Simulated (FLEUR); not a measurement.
# Zn (Fm-3m) in FLEUR: further runs, part 2 of 2

FLEUR MaX-R8.1 (later development tree). The steps go on from the part before.

## (3) Equation of state, LDA, 14.26 Å³/atom (volume scaled by 0.94)

File inp.xml:

```xml
<?xml version="1.0" encoding="UTF-8" standalone="no"?>
<fleurInput fleurInputVersion="0.39">
   <comment>
      Zn                                                                                                  
   </comment>
   <calculationSetup>
      <cutoffs Kmax="4.12" Gmax="12.8" GmaxXC="12.8" numbands="0"/>
      <scfLoop itmax="60" minDistance="0.00001" maxIterBroyd="15" imix="Anderson" alpha="0.05" precondParam="0.0" spinf="2.0" sdNocoIR="T"/>
      <coreElectrons ctail="T" frcor="F" kcrel="0" coretail_lmax="0"/>
      <xcFunctional name="vwn" relativisticCorrections="F"/>
      <magnetism jspins="1"/>
      <soc l_soc="F" theta="0.0" phi="0.0" spav="F"/>
      <expertModes spex="0" secvar="F"/>
      <geometryOptimization l_f="F" forcealpha="1.0" forcemix="BFGS" epsdisp="0.00001" epsforce="0.00001"/>
      <ldaU l_linMix="F" mixParam="0.05" spinf="1.0"/>
   </calculationSetup>
   <cell>
      <bzIntegration valenceElectrons="20.0" mode="hist" fermiSmearingEnergy="0.00183747">
         <kPointListSelection listName="default-1"/>
         <!-- k-points included here -->
         <xi:include xmlns:xi="http://www.w3.org/2001/XInclude" href="kpts.xml"> </xi:include>
      </bzIntegration>
      <!-- symmetry operations included here -->
      <xi:include xmlns:xi="http://www.w3.org/2001/XInclude" href="sym.xml"> </xi:include>
      <bulkLattice scale="0.9795861087">
         <bravaisMatrix>
            <row-1>    0.0000000000000000     3.7128885361870894     3.7128885361870894</row-1>
            <row-2>    3.7128885361870894     0.0000000000000000     3.7128885361870894</row-2>
            <row-3>    3.7128885361870894     3.7128885361870894     0.0000000000000000</row-3>
         </bravaisMatrix>
      </bulkLattice>
   </cell>
   <atomSpecies>
      <species name="Zinc (Zn)" element="Zn" atomicNumber="30">
         <mtSphere radius="2.38" gridPoints="803" logIncrement="0.015"/>
         <atomicCutoffs lmax="10" lnonsphr="10"/>
         <electronConfig flipSpins="F">
            <coreConfig>(1s1/2) (2s1/2) (2p1/2) (2p3/2)</coreConfig>
            <valenceConfig>(3s1/2) (3p1/2) (3p3/2) (4s1/2) (3d3/2) (3d5/2)</valenceConfig>
         </electronConfig>
         <energyParameters s="4" p="4" d="3" f="4"/>
         <lo type="SCLO" l="0" n="3" eDeriv="0"/>
         <lo type="SCLO" l="1" n="3" eDeriv="0"/>
         <lo type="SCLO" l="1" n="3" eDeriv="1"/>
         <lo type="HELO" l="2" n="4" eDeriv="0"/>
         <lo type="HELO" l="2" n="4" eDeriv="1"/>
         <lo type="SCLO" l="3" n="4" eDeriv="2"/>
      </species>
   </atomSpecies>
   <atomGroups>
      <atomGroup species="Zinc (Zn)">
         <relPos label="                   1">.0000000000 .0000000000 .0000000000</relPos>
         <force calculate="T" relaxXYZ="TTT"/>
      </atomGroup>
   </atomGroups>
   <output dos="F" band="F" slice="F">
      <checks vchk="F" cdinf="F"/>
      <bandDOS minEnergy="-.5*Htr" maxEnergy="0.5*Htr" sigma="0.015" storeEVData="T"/>
      <vacuumDOS vacdos="F" integ="F" star="F" nstars="0" locx1="0.0" locy1="0.0" locx2="0.0" locy2="0.0" nstm="0" tworkf="0.0"/>
      <unfoldingBand unfoldBand="F" supercellX="1" supercellY="1" supercellZ="1"/>
      <plotting iplot="0" polar="F">
         <plot TwoD="T" vec1="  1.0  0.0  0.0" vec2="  0.0  1.0  0.0" vec3="  0.0  0.0  1.0" zero="  0.0  0.0  0.0" file="plot"/>
      </plotting>
      <chargeDensitySlicing numkpt="0" minEigenval="0.0" maxEigenval="0.0" nnne="0" pallst="F"/>
      <specialOutput eonly="F"/>
      <moessbauerParams electricFieldGradient="T" isomerShift="T" coreHyperfine="T" valenceHyperfine="T"/>
      <magneticCircularDichroism mcd="F" energyLo="-10.0" energyUp="0.0"/>
   </output>
  <!-- We include the file relax.xml here to enable relaxations (see documentation) -->
  <xi:include xmlns:xi="http://www.w3.org/2001/XInclude" href="relax.xml"> <xi:fallback/> </xi:include>
</fleurInput>
```

Potentials or basis: all-electron, FLAPW.

Started as:

```bash
inpgen -f crystal.txt -profile fastHighL
# inp.xml edited to the form shown
fleur_MPI
```

Standard output:

```text
Welcome to FLEUR        (www.flapw.de)
      MaX-Release 8.1          (www.max-centre.eu)

 ========== k-point set info ==========
 Selected k-point list: default-1
 k-point list type: mesh
 12 x 12 x 12
 Number of k points: 72

 ------------Calculation Setup---------------------------
 Number of MPI-tasks      :            1
 Number of PE/node        :            1
 Number of OMP-threads    :            1
 Most efficient MPI parallelization for:
           1           2           3           4           6           8           9          12          18          24          36          72
 Additional eigenvalue parallelization possible
 Number of basis functions:          167
 Approximate size of matrices (H+S) per k-point:         0.000 GB
 --------------------------------------------------------
 Iteration:     1   Distance:      11.03023488 me/bohr^3
 Iteration:     2   Distance:       8.94183819 me/bohr^3
 Iteration:     3   Distance:       3.74379549 me/bohr^3
 Iteration:     4   Distance:       2.81087135 me/bohr^3
 Iteration:     5   Distance:       2.18737869 me/bohr^3
 Iteration:     6   Distance:       0.18873487 me/bohr^3
 Iteration:     7   Distance:       0.29657088 me/bohr^3
 Iteration:     8   Distance:       0.00518887 me/bohr^3
 Iteration:     9   Distance:       0.00489258 me/bohr^3
 Iteration:    10   Distance:       0.00029436 me/bohr^3
 Iteration:    11   Distance:       0.00020279 me/bohr^3
 Iteration:    12   Distance:       0.00000252 me/bohr^3

 ********************************************************************
 Run finished successfully
 Stop message:
   all done
 ********************************************************************
```

out.xml (last iteration):

```text
<iteration numberForCurrentRun="   12" overallNumber="   12">
         <energyParameters units="Htr">
            <atomicEP atomType="1" spin="1" branch="4s" branchLowest="-4.34" branchHighest="1.13" value="0.0932959592"/>
            <atomicEP atomType="1" spin="1" branch="4p" branchLowest="-2.67" branchHighest="1.72" value="0.2670042063"/>
            <atomicEP atomType="1" spin="1" branch="3d" branchLowest="-9.99" branchHighest="0.05" value="0.0041786423"/>
            <atomicEP atomType="1" spin="1" branch="4f" branchLowest="-9.99" branchHighest="3.33" value="0.6082351296"/>
[... 76 lines left out ...]
            </atomTypeDependentContributions>
            <tkbTimesEntropy value="0.0001051159"/>
            <freeEnergy value="-1793.4565340984"/>
            <extrapolationTo0K value="-1793.4564815404"/>
         </totalEnergy>
         <densityConvergence units="me/bohr^3">
            <chargeDensity spin="1" distance="0.0000025214"/>
         </densityConvergence>
      </iteration>
```

Run time: 15 s. Hardware: 1 thread of Intel Xeon Platinum 8259CL at 2.50GHz (Skylake/Cascade Lake), shared host; peak memory 0.08 GiB.

What came out:

```
Free energy                                           : -48802.4385 eV
Band gap on the k mesh                                : none (metal or under the smearing width)
Valence electrons inside the program's atomic spheres : Zn 18.96 (radii Zn 2.38 bohr)
```

## (4) Equation of state, LDA, 14.56 Å³/atom (volume scaled by 0.96)

inp.xml, as its differences from that of step 3:

```diff
@@ -24,3 +24,3 @@
       <xi:include xmlns:xi="http://www.w3.org/2001/XInclude" href="sym.xml"> </xi:include>
-      <bulkLattice scale="0.9795861087">
+      <bulkLattice scale="0.9864848297">
          <bravaisMatrix>
```

Started as:

```bash
inpgen -f crystal.txt -profile fastHighL
# inp.xml edited to the form shown
fleur_MPI
```

Wall time 16 s (1 thread of Intel Xeon Platinum 8259CL at 2.50GHz (Skylake/Cascade Lake), shared host); peak memory 0.08 GiB.

It converged, with:

```
Free energy                                           : -48802.4278 eV
Band gap on the k mesh                                : none (metal or under the smearing width)
Valence electrons inside the program's atomic spheres : Zn 18.93 (radii Zn 2.38 bohr)
```

## (5) Equation of state, LDA, 15.17 Å³/atom

inp.xml, as its differences from that of step 4:

```diff
@@ -24,3 +24,3 @@
       <xi:include xmlns:xi="http://www.w3.org/2001/XInclude" href="sym.xml"> </xi:include>
-      <bulkLattice scale="0.9864848297">
+      <bulkLattice scale="1.0000000000">
          <bravaisMatrix>
```

Started as:

```bash
inpgen -f crystal.txt -profile fastHighL
# inp.xml edited to the form shown
fleur_MPI
```

It took 16 s on 1 thread of Intel Xeon Platinum 8259CL at 2.50GHz (Skylake/Cascade Lake), shared host; peak memory 0.08 GiB.

The run converged. Its results:

| Item | Value |
| --- | --- |
| Free energy | -48802.3994 eV |
| Band gap on the k mesh | none (metal or under the smearing width) |
| Valence electrons inside the program's atomic spheres | Zn 18.89 (radii Zn 2.38 bohr) |

## (6) Equation of state, LDA, 15.78 Å³/atom (volume scaled by 1.04)

inp.xml, as its differences from that of step 5:

```diff
@@ -24,3 +24,3 @@
       <xi:include xmlns:xi="http://www.w3.org/2001/XInclude" href="sym.xml"> </xi:include>
-      <bulkLattice scale="1.0000000000">
+      <bulkLattice scale="1.0131594038">
          <bravaisMatrix>
```

Potentials or basis: all-electron, FLAPW.

Started as:

```bash
inpgen -f crystal.txt -profile fastHighL
# inp.xml edited to the form shown
fleur_MPI
```

It took 17 s on 1 thread of Intel Xeon Platinum 8259CL at 2.50GHz (Skylake/Cascade Lake), shared host; peak memory 0.08 GiB.

The run converged. Its results:

* Free energy: -48802.3634 eV
* Band gap on the k mesh: none (metal or under the smearing width)
* Valence electrons inside the program's atomic spheres: Zn 18.86 (radii Zn 2.38 bohr)

## (7) Equation of state, LDA, 16.08 Å³/atom (volume scaled by 1.06)

inp.xml, as its differences from that of step 6:

```diff
@@ -24,3 +24,3 @@
       <xi:include xmlns:xi="http://www.w3.org/2001/XInclude" href="sym.xml"> </xi:include>
-      <bulkLattice scale="1.0131594038">
+      <bulkLattice scale="1.0196128224">
          <bravaisMatrix>
```

Started as:

```bash
inpgen -f crystal.txt -profile fastHighL
# inp.xml edited to the form shown
fleur_MPI
```

Wall time 18 s (1 thread of Intel Xeon Platinum 8259CL at 2.50GHz (Skylake/Cascade Lake), shared host); peak memory 0.08 GiB.

The run converged. Its results:

```
Free energy                                           : -48802.3432 eV
Band gap on the k mesh                                : none (metal or under the smearing width)
Valence electrons inside the program's atomic spheres : Zn 18.84 (radii Zn 2.38 bohr)
```

## (8) Equation of state, LDA

This step only gathers the single runs of the series.

What came out:

* Equilibrium volume: 13.44 Å³/atom (rough: see the caveat)
* Bulk modulus: 97 GPa (rough)

Energy against volume, from the lowest point:
```csv
volume (Å³/atom),energy (meV/atom)
14.259,0.00
14.563,10.68
15.169,39.10
15.776,75.07
16.080,95.22
```

Caveat: the minimum lies near or beyond the end of the volumes run.
